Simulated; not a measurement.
# CdPS3: normal modes, part 3 of 3

The task, for CdPS3: relax the cell and get the zone-centre phonons.

DFT PBEsol, scalar-relativistic, plane waves, PAW.

## 4. The reference: the undisturbed cell on the scan's mesh

Input file input.yaml:

```yaml
crystal:
  lattice:
    - [3.0894345266, 1.7836858555, 6.7147662208]
    - [-3.0894345266, 1.7836858555, 6.7147662208]
    - [0.0, -3.5673717111, 6.7147662208]
  atoms:
    - { symbol: Cd, position: [0.3302161366, 0.3302161366, 0.3302161366] }
    - { symbol: Cd, position: [0.6697838634, 0.6697838634, 0.6697838634] }
    - { symbol: P, position: [0.0555487373, 0.0555487373, 0.0555487373] }
    - { symbol: P, position: [0.9444512627, 0.9444512627, 0.9444512627] }
    - { symbol: S, position: [0.3965185539, 0.7638635617, 0.091134401] }
    - { symbol: S, position: [0.7638635617, 0.091134401, 0.3965185539] }
    - { symbol: S, position: [0.908865599, 0.6034814461, 0.2361364383] }
    - { symbol: S, position: [0.6034814461, 0.2361364383, 0.908865599] }
    - { symbol: S, position: [0.2361364383, 0.908865599, 0.6034814461] }
    - { symbol: S, position: [0.091134401, 0.3965185539, 0.7638635617] }
basis:
  ecutwfc: 420
kpoints:
  mp_grid: { grid: [6, 6, 6] }
hamiltonian:
  xc: pbesol
scf:
  occupations: { method: gaussian, width: 0.05 }
output:
  forces: true
  stress: true
  eigenvalues: true
  write_density: true
  write_potential: true
  elf: true
  volumetric_format: npy
```

Run with:

```sh
$ dft run input.yaml --threads 2 --pin off --max-ram 5120MiB --backend cpu --events-out ev --progress --plain --runs-dir out
```

Log:

```text
Warning: RAYON_NUM_THREADS=2 ignored (pool sized by the plan → 2); use --threads N
Engine: dft, x86_64-unknown-linux-gnu
Pseudopotentials: kind: paw
Pseudopotential: Cd, paw, valence charge 20, recommended cutoff 420 eV (normal), Cd.paw
Pseudopotential: P, paw, valence charge 5, recommended cutoff 420 eV (normal), P.paw
Pseudopotential: S, paw, valence charge 6, recommended cutoff 420 eV (normal), S.paw
Functional definition: PBEsol
  exchange = pbesol_x
  correlation = pbesol_c
Crystal: 10 atoms, lattice volume = 222.014 Å³
Basis set: ecut = 420 eV, 4373 PW (Γ), exchange–correlation on 108×108×108 points (8 copies of the dense FFT grid, shifted against one another)
Bands: 53, of which v1, the nominal top of the filled ones, is band 43 counted from 1 (42 counted from 0)
Symmetry: 6 space group operations
Space group: R-3 (ITA 148), of the structure as read, at distance tolerance 6.1e-5 Å
k-points: 40 of 216
Non-local potential: Cd, projectors of the file, l = 0: 3, l = 1: 2, l = 2: 2, l = 3: 1
Non-local potential: P, projectors of the file, l = 0: 2, l = 1: 2, l = 2: 2
Non-local potential: S, projectors of the file, l = 0: 2, l = 1: 2, l = 2: 2
PAW form: soft (Blöchl's): semilocal exchange-correlation on the pseudo side does not see the compensation charge
PAW frozen core: Cd, regenerated for the run's functional, and the local potential with it (the file was generated under x = pbe(κ = 0.804, μ = 0.2195149727645171), c = pbe(β = 0.06672455060314922))
PAW frozen core: P, regenerated for the run's functional, and the local potential with it (the file was generated under x = pbe(κ = 0.804, μ = 0.2195149727645171), c = pbe(β = 0.06672455060314922))
PAW frozen core: S, regenerated for the run's functional, and the local potential with it (the file was generated under x = pbe(κ = 0.804, μ = 0.2195149727645171), c = pbe(β = 0.06672455060314922))
PAW one-centre angular grid: Cd, 590 points (default); XC on 64 Gauss nodes
PAW one-centre angular grid: P, 110 points (default); XC on 64 Gauss nodes
PAW one-centre angular grid: S, 110 points (default); XC on 64 Gauss nodes
Initial density: superposition of atomic densities (neutral atoms: chi_scale 0, normalization atom), corrected by the library's trained network
Initial wavefunctions: pseudopotential atomic-orbital guess
Functional: x = pbesol(κ = 0.804, μ = 0.12345679012345678), c = pbesol(β = 0.046)
SCF iter   1: F=—  HF=-23161.887905 eV  |F-HF|=—  |Δ(HF+E_count)|=         —  Δρ=4.25e-3  dr2=5.25e-2  ethr=1.77e-3  ⟨swp⟩=10.3  Hψ=10504  notcnv=0  defer=1
preconditioner: auto → Resta (q_TF=auto, 2.329 Å⁻¹)  ε∞=5.1  [insulator: Δε(μ)=1.755 eV  Ē_g=10.301 eV  σ=0.050 eV  W_gap=1.00  n_scr=46 (ndim 8)  ℏωp=20.9 eV  f_vac=0.059  D(μ)=0.00/eV (n_scr^D=0)  ε∞_Penn≈5.1]
SCF iter   2: F=—  HF=-23161.874784 eV  |F-HF|=—  |Δ(HF+E_count)|=   1.31e-2  Δρ=1.96e-3  dr2=1.19e-2  ethr=6.10e-5  ⟨swp⟩=2.1  Hψ=3684  notcnv=0  defer=28
SCF iter   3: F=—  HF=-23161.873385 eV  |F-HF|=—  |Δ(HF+E_count)|=   1.40e-3  Δρ=4.74e-4  dr2=1.01e-3  ethr=1.38e-5  ⟨swp⟩=2.2  Hψ=3367  notcnv=0  defer=28
SCF iter   4: F=—  HF=-23161.873299 eV  |F-HF|=—  |Δ(HF+E_count)|=   8.63e-5  Δρ=1.95e-4  dr2=1.00e-4  ethr=1.18e-6  ⟨swp⟩=2.1  Hψ=2765  notcnv=0  defer=28
SCF iter   5: F=—  HF=-23161.873351 eV  |F-HF|=—  |Δ(HF+E_count)|=   5.18e-5  Δρ=5.47e-5  dr2=9.16e-6  ethr=1.17e-7  ⟨swp⟩=2.0  Hψ=3296  notcnv=0  defer=28
SCF iter   6: F=—  HF=-23161.873423 eV  |F-HF|=—  |Δ(HF+E_count)|=   7.19e-5  Δρ=1.12e-5  dr2=4.46e-7  ethr=1.07e-8  ⟨swp⟩=2.1  Hψ=3080  notcnv=0  defer=28
SCF iter   7: F=-23161.873423 eV  HF=-23161.873423 eV  |F-HF|=3.93e-8  |Δ(HF+E_count)|=   6.96e-7  Δρ=3.31e-6  dr2=3.22e-8  ethr=1.16e-10  ⟨swp⟩=18.0  Hψ=17970  notcnv=0
SCF 1 converged in 7 iterations: F = -23161.873423 eV  dr2 = 3.22e-8
SCF converged after 7 iterations
Free energy (F): -23161.873423 eV
Harris-Foulkes:  -23161.873423 eV  (|F-HF|=3.93e-8)
Internal energy: -23161.873423 eV  (E = F + TS)
E sigma→0 (E₀):  -23161.873423 eV
Fermi energy:    6.824227 eV
--- Per-component energies (eV) ---
  E_band       = -1086.936680
  E_kinetic    = 1794.533293
  E_local      = -10858.085189  (includes V_loc(G=0)·N_el)
  E_nonlocal   = 314.289660
  E_hartree    = 4938.428448
  E_xc         = -1049.570889
  E_vxc        = -1087.386211  (∫ρ·V_xc dr)
  E_paw        = -12642.557358  (= ΣΔE_a)
  E_vpaw       = -1127.155781  (= ΣTr[D̂ρ^β])
  E_aug_tail   = 0.000041  (compensation charges beyond the density's cutoff)
  E_ewald      = -5660.059236
  E_core_change = 1.147807  (= ΣΔE_core)
  E_smearing   = -0.000000  (= −TS)
  E_closure    = 0.000000  (closes the sum)
  Σ components = -23161.873423   (vs F -23161.873423, Δ=0.00e0)
--- Forces (eV/Å), atoms counted from 1 ---
  atom   1  Cd    -0.00000000    -0.00000000     0.00022177
  atom   2  Cd     0.00000000     0.00000000    -0.00022177
  atom   3  P      0.00000000    -0.00000000     0.00147048
  atom   4  P     -0.00000000     0.00000000    -0.00147048
  atom   5  S      0.00041086     0.00030210     0.00049223
  atom   6  S      0.00005620    -0.00050686     0.00049223
  atom   7  S      0.00046706    -0.00020476    -0.00049223
  atom   8  S     -0.00041086    -0.00030210    -0.00049223
  atom   9  S     -0.00005620     0.00050686    -0.00049223
  atom  10  S     -0.00046706     0.00020476     0.00049223
  max |Σ_I F_I| component: 1.38e-17 eV/Å
--- Stress (GPa, compression-positive) ---
       -0.000168      -0.000000      -0.000000
        0.000000      -0.000168      -0.000000
       -0.000000      -0.000000       0.000555
  P = ⅓ Tr σ = 0.0001 GPa (0.001 kbar)
--- Band table (eV; the first three rows and the last of 40) ---
  k-point 0: bands = ["-95.5215", "-95.5213", "-56.6386", "-56.6386", "-56.6366", "-56.6366", "-56.6077", "-56.6074", "-9.7422", "-8.5820", "-6.6160", "-6.6160", "-6.3603", "-6.3603", "-3.8798", "-1.9731", "-1.9183", "-1.9183", "-1.7756", "-1.7756", "-1.6979", "-1.5796", "-1.5796", "-1.5285", "-1.5285", "-1.5227", "-0.4689", "1.0513", "1.0513", "1.0879", "1.0879", "2.4075", "3.4338", "3.6257", "3.8144", "3.8144", "4.0248", "4.6294", "4.6294", "4.8928", "4.8928", "5.4880", "5.4880", "7.7204", "8.9546", "9.4891", "9.4891", "9.7288", "10.0897", "10.6723", "10.7204", "10.7204", "11.8583"]
  k-point 1: bands = ["-95.5215", "-95.5213", "-56.6387", "-56.6385", "-56.6367", "-56.6365", "-56.6077", "-56.6074", "-9.7075", "-8.5665", "-6.7196", "-6.6185", "-6.4062", "-6.4010", "-3.7474", "-2.2396", "-1.8878", "-1.8780", "-1.7676", "-1.6778", "-1.6641", "-1.6111", "-1.5433", "-1.5250", "-1.5236", "-1.3401", "-0.3746", "0.8791", "0.9531", "1.1539", "1.2439", "2.7308", "3.2433", "3.5703", "3.6901", "3.8452", "4.1096", "4.3092", "4.4868", "4.8388", "4.9765", "5.2344", "5.4907", "8.2561", "9.0840", "9.4295", "9.4869", "9.7186", "9.7983", "10.4493", "10.8462", "10.9017", "11.7910"]
  k-point 2: bands = ["-95.5214", "-95.5214", "-56.6387", "-56.6382", "-56.6369", "-56.6365", "-56.6076", "-56.6074", "-9.6331", "-8.5348", "-6.9137", "-6.6203", "-6.4978", "-6.4856", "-3.4876", "-2.4683", "-1.8155", "-1.7994", "-1.7619", "-1.7338", "-1.6964", "-1.5822", "-1.5533", "-1.5221", "-1.5118", "-0.9229", "-0.1376", "0.7702", "0.7997", "1.2676", "1.5926", "2.4460", "3.0445", "3.2151", "3.6717", "3.8778", "4.0250", "4.2099", "4.4553", "4.6970", "5.0174", "5.3894", "5.4893", "8.8465", "9.0292", "9.0749", "9.3878", "9.4808", "9.8755", "10.0719", "10.9090", "11.1029", "11.5914"]
  k-point 39: bands = ["-95.5215", "-95.5213", "-56.6386", "-56.6386", "-56.6366", "-56.6366", "-56.6077", "-56.6074", "-9.6905", "-8.6757", "-6.6276", "-6.6276", "-6.3481", "-6.3481", "-3.7255", "-2.0764", "-1.9214", "-1.9214", "-1.7746", "-1.7746", "-1.6919", "-1.5817", "-1.5817", "-1.5303", "-1.5303", "-1.5251", "-0.3755", "1.0047", "1.0047", "1.2048", "1.2048", "2.3478", "2.9811", "3.6762", "3.9017", "3.9017", "4.1700", "4.4085", "4.4085", "4.7821", "4.7821", "5.4747", "5.4747", "8.2386", "8.8428", "9.6005", "9.7874", "9.7874", "10.0885", "10.9508", "10.9508", "11.0104", "11.8930"]
```

Run time: 28 s. Hardware: 2 threads of Intel Xeon Platinum 8259CL at 2.50GHz (Skylake/Cascade Lake), shared host; peak memory 0.85 GiB.

The maps below are laid out on this run's own conventional cell (a, b, c = 6.179, 6.179, 20.144 Å).

Density in a lattice plane of the grid's cell (edges 6.18 and 20.14 Å, at 0.333 of the third edge), which holds Cd and P and S.

Ten even steps from '0' (0.01 e/Å³) to '9' (19.16 e/Å³):
```
00000000
00000000
00000000
00000000
00000000
00000100
00000730
00000000
00000000
00000000
00000000
00000000
00000000
00000000
00000000
00000000
00000000
00000000
00000000
00000940
```
Columns run along the first of these edges and rows up along the second, over one cell in 8 and 20 even steps from the bottom left corner. Atoms in the plane (fractional): Cd at (0.67, 0.00), Cd at (0.67, 0.66), P at (0.67, 0.28), P at (0.67, 0.39), S at (0.99, 0.92), S at (0.02, 0.58), S at (0.35, 0.42), S at (0.34, 0.75), S at (0.31, 0.08), S at (0.99, 0.25).

ELF in the same plane.

Ten even steps from ' ' (0.01) to '@' (0.92):
```
%%%%..  ......%%
==@@::      ::@@
%%==          ++
  ::@@@@**      
  **##::@@      
  ::##%%..==--..
++::    ::##++..
--%%--  ......@@
@@@@::      ..@@
::    ::        
  ..@@@@##--::  
  ::%%--@@  --::
    --==--@@%%  
%%++    --==****
  %%    ====%%%%
@@##      ....%%
    ####..      
  ##%%##%%      
  ==%%@@==::..  
..  ....::%%**..
```
Columns run along the first of these edges and rows up along the second, over one cell in 8 and 20 even steps from the bottom left corner. Atoms in the plane (fractional): Cd at (0.67, 0.00), Cd at (0.67, 0.66), P at (0.67, 0.28), P at (0.67, 0.39), S at (0.99, 0.92), S at (0.02, 0.58), S at (0.35, 0.42), S at (0.34, 0.75), S at (0.31, 0.08), S at (0.99, 0.25).

Both are smooth fields of the valence electrons: close to the nuclei they are not physical.

Outside the cores ELF peaks at 0.94 on the P–P line, 1.1 Å from P; 0.93 beside S, off the lines to its neighbours, 0.9 Å from S; 0.91 in the shell around S, 0.8 Å from S.

Reference values: F = -23161.8734 eV; pressure 0.00 GPa; largest force 0.001 eV/Å; gap on the mesh 1.80 eV.

## 5. A further run, with the input changed

input.yaml: that of step 4 with these lines changed.

```diff
@@ -24,9 +24,6 @@
   occupations: { method: gaussian, width: 0.05 }
+  max_iter: [1, 2]
 output:
   forces: true
+  eigenvalues: true
   stress: true
-  eigenvalues: true
-  write_density: true
-  write_potential: true
-  elf: true
-  volumetric_format: npy
```

Run with:

```sh
$ dft run input.yaml --threads 2 --pin off --max-ram 5120MiB --backend cpu --events-out ev --progress --plain --runs-dir out
```

Log:

```text
Error: YAML parse error: error: line 25 column 13: expected string scalar
  --> <input>:25:13
   |
23 | scf:
24 |   occupations: { method: gaussian, width: 0.05 }
25 |   max_iter: [1, 2]
   |             ^ expected string scalar
26 | output:
27 |   forces: true
   |
```

Run time: 0.05 s. Hardware: 2 threads of Intel Xeon Platinum 8259CL at 2.50GHz (Skylake/Cascade Lake), shared host; peak memory 0.036 GiB.

## 6. Reading the log

The program refused the input before any cycle. It says: «line 25 column 13: expected string scalar»

Look at the input: scf.max_iter is [1, 2]. A value is not one that its key takes.

Remedy: delete scf.max_iter (the default then holds).

## 7. Normal modes

input.yaml: that of step 4 with these lines changed.

```diff
@@ -25,8 +25,8 @@
 output:
-  forces: true
-  stress: true
   eigenvalues: true
-  write_density: true
-  write_potential: true
-  elf: true
-  volumetric_format: npy
+phonons:
+  method: fd
+  supercell: [1, 1, 1]
+  amplitude: 0.02
+  eigenvectors: true
+  dielectric: false
```

Run with:

```sh
$ dft run input.yaml --threads 2 --pin off --max-ram 5120MiB --backend cpu --events-out ev --progress --plain --runs-dir out
```

Log:

```text
Warning: RAYON_NUM_THREADS=2 ignored (pool sized by the plan → 2); use --threads N
[... 8 set-up lines as earlier in the session ...]
Crystal: 10 atoms, lattice volume = 222.014 Å³
Basis set: ecut = 420 eV, 4373 PW (Γ), exchange–correlation on 108×108×108 points (8 copies of the dense FFT grid, shifted against one another)
Bands: 53, of which v1, the nominal top of the filled ones, is band 43 counted from 1 (42 counted from 0)
[... 1 set-up line as earlier in the session ...]
k-points: 40 of 216
[... 13 set-up lines as earlier in the session ...]
SCF iter   1: F=—  HF=-23161.887905 eV  |F-HF|=—  |Δ(HF+E_count)|=         —  Δρ=4.25e-3  dr2=5.25e-2  ethr=1.77e-3  ⟨swp⟩=10.3  Hψ=10504  notcnv=0  defer=1
preconditioner: auto → Resta (q_TF=auto, 2.329 Å⁻¹)  ε∞=5.1  [insulator: Δε(μ)=1.755 eV  Ē_g=10.301 eV  σ=0.050 eV  W_gap=1.00  n_scr=46 (ndim 8)  ℏωp=20.9 eV  f_vac=0.059  D(μ)=0.00/eV (n_scr^D=0)  ε∞_Penn≈5.1]
SCF iter   2: F=—  HF=-23161.874784 eV  |F-HF|=—  |Δ(HF+E_count)|=   1.31e-2  Δρ=1.96e-3  dr2=1.19e-2  ethr=6.10e-5  ⟨swp⟩=2.1  Hψ=3684  notcnv=0  defer=28
SCF iter   3: F=—  HF=-23161.873385 eV  |F-HF|=—  |Δ(HF+E_count)|=   1.40e-3  Δρ=4.74e-4  dr2=1.01e-3  ethr=1.38e-5  ⟨swp⟩=2.2  Hψ=3367  notcnv=0  defer=28
SCF iter   4: F=—  HF=-23161.873299 eV  |F-HF|=—  |Δ(HF+E_count)|=   8.63e-5  Δρ=1.95e-4  dr2=1.00e-4  ethr=1.18e-6  ⟨swp⟩=2.1  Hψ=2765  notcnv=0  defer=28
SCF iter   5: F=—  HF=-23161.873351 eV  |F-HF|=—  |Δ(HF+E_count)|=   5.18e-5  Δρ=5.47e-5  dr2=9.16e-6  ethr=1.17e-7  ⟨swp⟩=2.0  Hψ=3296  notcnv=0  defer=28
SCF iter   6: F=—  HF=-23161.873374 eV  |F-HF|=—  |Δ(HF+E_count)|=   2.30e-5  Δρ=1.12e-5  dr2=4.47e-7  ethr=1.07e-8  ⟨swp⟩=2.1  Hψ=3080  notcnv=0  defer=28
SCF iter   7: F=—  HF=-23161.873423 eV  |F-HF|=—  |Δ(HF+E_count)|=   4.96e-5  Δρ=3.29e-6  dr2=3.20e-8  ethr=5.19e-10  ⟨swp⟩=2.4  Hψ=3738  notcnv=0  defer=28
SCF iter   8: F=—  HF=-23161.873424 eV  |F-HF|=—  |Δ(HF+E_count)|=   4.76e-8  Δρ=1.32e-6  dr2=5.48e-9  ethr=3.72e-11  ⟨swp⟩=3.1  Hψ=4194  notcnv=0  defer=28
SCF iter   9: F=-23161.873424 eV  HF=-23161.873424 eV  |F-HF|=1.96e-10  |Δ(HF+E_count)|=   3.94e-9  Δρ=5.71e-7  dr2=8.12e-10  ethr=1.16e-12  ⟨swp⟩=12.4  Hψ=9983  notcnv=0
SCF 1 converged in 9 iterations: F = -23161.873424 eV  dr2 = 8.12e-10
Symmetry: 1 space group operations
k-points: 112 of 216 (time reversal used)
[... 2 set-up lines as earlier in the session ...]
iter 1 solved again at ethr=1.23e-6 eV; its pass at ethr=3.10e-3 eV (dr2=1.06e-3 eV) is discarded
[... 1 line left out ...]
preconditioner: auto → Resta (q_TF=auto, 2.329 Å⁻¹)  ε∞=5.1  [insulator: Δε(μ)=1.787 eV  Ē_g=10.318 eV  σ=0.050 eV  W_gap=1.00  n_scr=46 (ndim 8)  ℏωp=20.9 eV  f_vac=0.053  D(μ)=0.00/eV (n_scr^D=0)  ε∞_Penn≈5.1]
[... 8 lines left out ...]
SCF 2 converged in 9 iterations: F = -23161.869120 eV  dr2 = 7.20e-11
[... 2 lines left out ...]
preconditioner: auto → Resta (q_TF=auto, 2.329 Å⁻¹)  ε∞=5.1  [insulator: Δε(μ)=1.803 eV  Ē_g=10.310 eV  σ=0.050 eV  W_gap=1.00  n_scr=46 (ndim 8)  ℏωp=20.9 eV  f_vac=0.053  D(μ)=0.00/eV (n_scr^D=0)  ε∞_Penn≈5.1]
[... 5 lines left out ...]
SCF 3 converged in 6 iterations: F = -23161.869249 eV  dr2 = 2.76e-11
[... 2 lines left out ...]
eigensolver tolerance schedule calibrated: the retry pair's looser diagonalisation under-reported the residual by θ = 0.37 (0.11/decade); ethr = c·dr2/N_el runs at the constant in force after the calibration composes with the one it found (an armed cap, an earlier calibration), c = 8.6e-2
preconditioner: auto → Resta (q_TF=auto, 2.329 Å⁻¹)  ε∞=5.1  [insulator: Δε(μ)=1.795 eV  Ē_g=10.315 eV  σ=0.050 eV  W_gap=1.00  n_scr=46 (ndim 8)  ℏωp=20.9 eV  f_vac=0.053  D(μ)=0.00/eV (n_scr^D=0)  ε∞_Penn≈5.1]
[... 8 lines left out ...]
SCF 4 converged in 9 iterations: F = -23161.872639 eV  dr2 = 1.82e-11
[... 2 lines left out ...]
eigensolver tolerance schedule calibrated: the retry pair's looser diagonalisation under-reported the residual by θ = 0.74 (0.12/decade); ethr = c·dr2/N_el runs at the constant in force after the calibration composes with the one it found (an armed cap, an earlier calibration), c = 7.3e-2
preconditioner: auto → Resta (q_TF=auto, 2.329 Å⁻¹)  ε∞=5.1  [insulator: Δε(μ)=1.796 eV  Ē_g=10.315 eV  σ=0.050 eV  W_gap=1.00  n_scr=46 (ndim 8)  ℏωp=20.9 eV  f_vac=0.053  D(μ)=0.00/eV (n_scr^D=0)  ε∞_Penn≈5.1]
[... 4 lines left out ...]
SCF 5 converged in 5 iterations: F = -23161.872631 eV  dr2 = 5.26e-11
[... 2 lines left out ...]
preconditioner: auto → Resta (q_TF=auto, 2.329 Å⁻¹)  ε∞=5.1  [insulator: Δε(μ)=1.795 eV  Ē_g=10.319 eV  σ=0.050 eV  W_gap=1.00  n_scr=46 (ndim 8)  ℏωp=20.9 eV  f_vac=0.053  D(μ)=0.00/eV (n_scr^D=0)  ε∞_Penn≈5.1]
[... 4 lines left out ...]
SCF iter   6: F=—  HF=-23161.872028 eV  |F-HF|=—  |Δ(HF+E_count)|=   4.50e-8  Δρ=1.46e-6  dr2=7.34e-9  ethr=6.58e-11  ⟨swp⟩=2.0  Hψ=9360  notcnv=0  defer=281
SCF iter   7: F=—  HF=-23161.872028 eV  |F-HF|=—  |Δ(HF+E_count)|=   3.22e-9  Δρ=4.73e-7  dr2=9.69e-10  ethr=8.54e-12  ⟨swp⟩=2.0  Hψ=8862  notcnv=0  defer=281
SCF iter   8: F=—  HF=-23161.872028 eV  |F-HF|=—  |Δ(HF+E_count)|=  7.82e-10  Δρ=2.47e-7  dr2=1.55e-10  ethr=1.13e-12  ⟨swp⟩=2.5  Hψ=11477  notcnv=0  defer=281
SCF iter   9: F=-23161.872028 eV  HF=-23161.872028 eV  |F-HF|=3.64e-12  |Δ(HF+E_count)|=  5.09e-11  Δρ=8.96e-8  dr2=2.08e-11  ethr=1.00e-12  ⟨swp⟩=5.0  Hψ=21584  notcnv=0
SCF 6 converged in 9 iterations: F = -23161.872028 eV  dr2 = 2.08e-11
iter 1 solved again at ethr=2.55e-9 eV; its pass at ethr=3.10e-3 eV (dr2=2.20e-6 eV) is discarded
SCF iter   1: F=—  HF=-23161.872028 eV  |F-HF|=—  |Δ(HF+E_count)|=         —  Δρ=3.93e-5  dr2=1.65e-6  ethr=2.55e-9  ⟨swp⟩=4.0  Hψ=23604  notcnv=0  defer=274
preconditioner: auto → Resta (q_TF=auto, 2.329 Å⁻¹)  ε∞=5.1  [insulator: Δε(μ)=1.794 eV  Ē_g=10.309 eV  σ=0.050 eV  W_gap=1.00  n_scr=46 (ndim 8)  ℏωp=20.9 eV  f_vac=0.053  D(μ)=0.00/eV (n_scr^D=0)  ε∞_Penn≈5.1]
SCF iter   2: F=—  HF=-23161.872043 eV  |F-HF|=—  |Δ(HF+E_count)|=   1.43e-5  Δρ=2.09e-5  dr2=4.60e-7  ethr=1.92e-9  ⟨swp⟩=1.0  Hψ=5667  notcnv=0  defer=274
SCF iter   3: F=—  HF=-23161.872043 eV  |F-HF|=—  |Δ(HF+E_count)|=   8.09e-8  Δρ=2.03e-6  dr2=7.40e-9  ethr=5.35e-10  ⟨swp⟩=2.1  Hψ=9325  notcnv=0  defer=274
SCF iter   4: F=—  HF=-23161.872043 eV  |F-HF|=—  |Δ(HF+E_count)|=  4.37e-10  Δρ=6.35e-7  dr2=1.14e-9  ethr=8.60e-12  ⟨swp⟩=3.0  Hψ=10893  notcnv=0  defer=274
SCF iter   5: F=—  HF=-23161.872043 eV  |F-HF|=—  |Δ(HF+E_count)|=  2.18e-11  Δρ=1.76e-7  dr2=1.15e-10  ethr=1.33e-12  ⟨swp⟩=2.2  Hψ=8606  notcnv=0  defer=274
Step cancelled. What follows is not a result of the run: it is the report of the last solve that finished, which converged after 9 SCF iterations.
Free energy (F): -23161.872028 eV
Harris-Foulkes:  -23161.872028 eV  (|F-HF|=3.64e-12)
Internal energy: -23161.872028 eV  (E = F + TS)
E sigma→0 (E₀):  -23161.872028 eV
Fermi energy:    6.823199 eV
--- Per-component energies (eV) ---
  E_band       = -1087.110713
  E_kinetic    = 1794.712151
  E_local      = -10857.460953  (includes V_loc(G=0)·N_el)
  E_nonlocal   = 314.310871
  E_hartree    = 4937.979787
  E_xc         = -1049.627013
  E_vxc        = -1087.456713  (∫ρ·V_xc dr)
  E_paw        = -12642.574721  (= ΣΔE_a)
  E_vpaw       = -1127.175372  (= ΣTr[D̂ρ^β])
  E_aug_tail   = 0.000041  (compensation charges beyond the density's cutoff)
  E_ewald      = -5660.359997
  E_core_change = 1.147807  (= ΣΔE_core)
  E_smearing   = -0.000000  (= −TS)
  E_closure    = 0.000000  (closes the sum)
  Σ components = -23161.872028   (vs F -23161.872028, Δ=0.00e0)
--- Forces (eV/Å), atoms counted from 1 ---
  atom   1  Cd     0.00428210     0.01264910    -0.00968985
  atom   2  Cd     0.01286173     0.00092840     0.01670279
  atom   3  P      0.07376863    -0.08673453    -0.03526936
  atom   4  P      0.00623601    -0.00000311     0.00269604
  atom   5  S      0.03782563    -0.02162287    -0.00842153
  atom   6  S      0.00671531     0.00345811    -0.00043044
  atom   7  S      0.00273201    -0.00668311    -0.00209522
  atom   8  S     -0.00471496     0.00511707     0.00507364
  atom   9  S     -0.00070903    -0.00278457    -0.00609155
  atom  10  S     -0.13899846     0.09567508     0.03752502
  max |Σ_I F_I| component: 1.03e-6 eV/Å
End of that report.
Error: SIGTERM received: cancelled by the caller after 5 completed SCF iterations
```

Wall time 6.4 min (2 threads of Intel Xeon Platinum 8259CL at 2.50GHz (Skylake/Cascade Lake), shared host).

It was stopped at the time limit.

## 8. Outcome

This closing draws on all 3 parts. Changes of volume or cell count from the first structure of part 1.

| quantity | value |
| --- | --- |
| relaxed cell (conventional) | a = 6.179 Å, b = 6.179 Å, c = 20.144 Å, α = 90.00°, β = 90.00°, γ = 120.00° |
| space group (0.01 Å) | R-3 (No. 148) |
| volume | 22.20 Å³/atom |
| formation energy (elements from runs with the same settings, not shown) | -0.43 eV/atom |
| zone-centre modes of this cell by finite displacements | timeout |
| step 5, run with max_iter [1, 2] (against step 4) | refused |

**Reading.** The cell shrank by 2.6 % in volume on relaxing. This part did not finish, so it gives no result.
